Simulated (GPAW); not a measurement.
Runs of GPAW 26.7.0 on Sn. Symmetry: I4_1/amd, No. 141, tetragonal system. The conventional cell has a = 5.880 Å, b = 5.880 Å, c = 3.199 Å, α = 90.00°, β = 90.00°, γ = 90.00°. Around Sn (site symmetry -4m2) lie 6 Sn at 3.05 to 3.20 Å. 

```csv
task,level,potentials or basis,spin,cell,optimizer,fmax,max steps,target pressure,band path,gap on the mesh (eV),pressure (GPa)
relaxation of cell and atoms,mBEEF,"GPAW PAW data sets (gpaw-data 1.2.1), pw",off,relaxed to -2 GPa,FIRE,0.05 eV/Å,100,-2 GPa,-,none,-2.0
band structure,TASK,"GPAW PAW data sets (gpaw-data 1.2.1), pw","SOC, no magnetisation",as given,-,-,-,-,"GXMGZPNZ1M,XP",-,(a)
band structure,PBEsol,"PAW data sets generated in the run's folder for this functional, pw","SOC, no magnetisation",as given,-,-,-,-,"GXMGZPNZ1M,XP",-,-1.9
relaxation of cell and atoms,LDA,"the program's PAW data sets (release 1.2.1) made for this functional, pw",off,relaxed,BFGS,0.02 eV/Å,40,-,-,none,0.0
```

Alike in all rows: k mesh 7 × 7 × 7; cutoff (eV) 600; smearing fermi-dirac 0.05 eV.

Q: Estimate the missing entries.

A: (a) 2.9.

Caveats: the real-space grid changes only in steps as the cell moves (some runs); the PAW data sets were made with another functional, which shifts forces and pressure a little (some runs); spin-orbit coupling was added after a scalar SCF, so levels and gaps hold it while energy, forces, pressure and moments don't (some runs); this program's spin-orbit splittings come out too wide for heavy elements (some runs).

A k mesh can miss the band edges, and rows without SOC leave out spin-orbit coupling on Sn.

A gap of «none» marks a metal or a gap under the smearing width.

Runs at the PBE level aren't shown here.

Wall time of the runs with 2 atoms in the input: PBEsol band structure, 93 s; LDA cell relaxation, 3.1 min; TASK band structure, 8.3 min; mBEEF cell relaxation, 21 min. They ran on one thread of Arm Neoverse V1 or Arm Neoverse V2. Each time covers all that its run computed. The hosts were shared with other jobs.
